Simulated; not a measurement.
**SrAl2SiN2O3, one structure, two calculations**

Cell: a Materials Project structure (computed, not necessarily an observed phase), atoms as given.

Space group P2_12_12_1 (No. 19); a = 4.9796, b = 8.1287, c = 11.4330 Å.

```
site  Wyckoff  site symmetry       x       y       z
  Sr       4a              1  0.5112  0.0407  0.1624
 Al5       4a              1  0.4996  0.6637  0.6613
 Al7       4a              1  0.9889  0.5283  0.5428
  Si       4a              1  0.9942  0.7017  0.0746
 N17       4a              1  0.2942  0.1574  0.5067
 N19       4a              1  0.3355  0.4818  0.5936
 O25       4a              1  0.6487  0.3689  0.1679
 O28       4a              1  0.1254  0.2913  0.3038
 O30       4a              1  0.0439  0.1522  0.0833
```

One atom of each set is listed.

First run. All values are calculated (DFT, PBE, plane waves and PAW, scalar-relativistic, 420 eV cutoff, Γ-centred 5×3×2 k-points, Fermi–Dirac smearing 0.02 eV), not measured.

| site | V_zz (10²¹ V/m²) | η |
| --- | --- | --- |
| Sr | 4.17 | 0.70 |
| Al5 | -1.42 | 0.10 |
| Al7 | -1.55 | 0.53 |
| Si | 1.80 | 0.18 |
| N17 | -2.59 | 0.99 |
| N19 | 1.57 | 0.90 |
| O25 | 1.93 | 0.79 |
| O28 | 5.92 | 0.30 |
| O30 | 3.15 | 0.66 |

Second run. The same atoms and settings, except that the functional is r2SCAN and the cutoff is 500 eV.

(1) What does the second run give?

Answers

(1) 

```json
{"site": "Sr", "V_zz": "4.29", "η": "0.70", "change of V_zz": "+0.12"}
{"site": "Al5", "V_zz": "-1.41", "η": "0.09", "change of V_zz": "+0.01"}
{"site": "Al7", "V_zz": "-1.54", "η": "0.53", "change of V_zz": "+0.01"}
{"site": "Si", "V_zz": "1.81", "η": "0.18", "change of V_zz": "+0.01"}
{"site": "N17", "V_zz": "2.60", "η": "0.97", "change of V_zz": "–"}
{"site": "N19", "V_zz": "1.55", "η": "0.90", "change of V_zz": "-0.02"}
{"site": "O25", "V_zz": "1.91", "η": "0.86", "change of V_zz": "-0.02"}
{"site": "O28", "V_zz": "5.86", "η": "0.28", "change of V_zz": "-0.06"}
{"site": "O30", "V_zz": "3.00", "η": "0.69", "change of V_zz": "-0.15"}
```

The largest change of V_zz along a kept axis is on O30, from 3.15 to 3.00. In per cent, |V_zz| changes by +3 on Sr, 0 on Al, +1 on Si, -1 on N, -5 to -1 on O (all sites that start above 0.5, bar those whose gradient vanishes or changes sign or whose main axis turns by over 40°). On N17 the largest principal value lies along another axis in the second run, so the two V_zz can't be compared directly.

Without spin–orbit coupling (the program notes it for Sr) the gradients can shift by some per cent, and by up to a factor of two, as the program warns.
For the second run: The largest force is 0.3 eV/Å, so the atoms aren't at the calculated equilibrium and relaxing them would move these values. With these PAW files V_zz is typically within 2 to 3 % of all-electron values, but misses above 10 % occur on Al.

Timing: of two timed runs behind this (inputs of 36 atoms), the shorter took 2.4 min of wall time and the longer 4.3 min, on one thread of Arm Neoverse V2. Launch command: `dft run input.yaml --threads 1 --pin off --max-ram 2560MiB --backend cpu --events-out ev --progress --plain --runs-dir out`. The hosts were shared, and the program was a development build.
